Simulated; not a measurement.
## LiBr: from pressures at one cell to lattice constants

```
CELL_PARAMETERS angstrom
0.00000 2.74450 2.74450
2.74450 0.00000 2.74450
2.74450 2.74450 0.00000
ATOMIC_POSITIONS crystal
Li 0.00000 0.00000 0.00000
Br 0.50000 0.50000 0.50000
```

The cell is COD entry 1011363, as deposited and not checked against the literature; nothing was relaxed. It is an old determination, and later ones may differ.

All-electron LAPW, scalar-relativistic.

Sampling and basis: a Γ-centred 8×8×8 k mesh, Fermi–Dirac smearing of 0.03 eV, basis error target 1 meV/atom, no spin polarisation.

With PBE, a Birch–Murnaghan fit over five volumes gives V0 = 20.92 Å³/atom, B0 = 25.7 GPa and B0′ = 4.37. At the listed cell (20.67 Å³/atom) the functionals give these pressures:

| functional | P (GPa) |
| --- | --- |
| PBE | 0.32 |
| LDA | -2.65 |
| PBEsol | -1.14 |
| r²SCAN | -0.15 |

Problem. Taking the stiffness at this cell, B = B0 + B0′P = 27.1 GPa, to hold for all functionals, estimate each one's zero-pressure volume for this shape.

Solution. Murnaghan's form from the cell, V0 = V (1 − B0′P/B)^(−1/B0′), gives PBEsol 19.89, r²SCAN 20.56 Å³/atom, against 20.92 for PBE; in length, PBEsol -1.7 %, r²SCAN -0.6 % from PBE. Each functional's own stiffness differs, by 20 to 30 % at times, and the shifts of volume are uncertain by as much. LDA lies too far from zero pressure for this estimate.

Cost: 8 timed runs behind this (inputs of 2 atoms) needed 3.2 to 6.5 s of wall time each (median 4 s), on one thread of Arm Neoverse V1 (where recorded). Launch command: `dft run input.yaml --threads 1 --pin off --max-ram 2048MiB --backend cpu --events-out ev --progress --plain --runs-dir out`. Some hosts were shared, so the times are rough. The program was a development build.
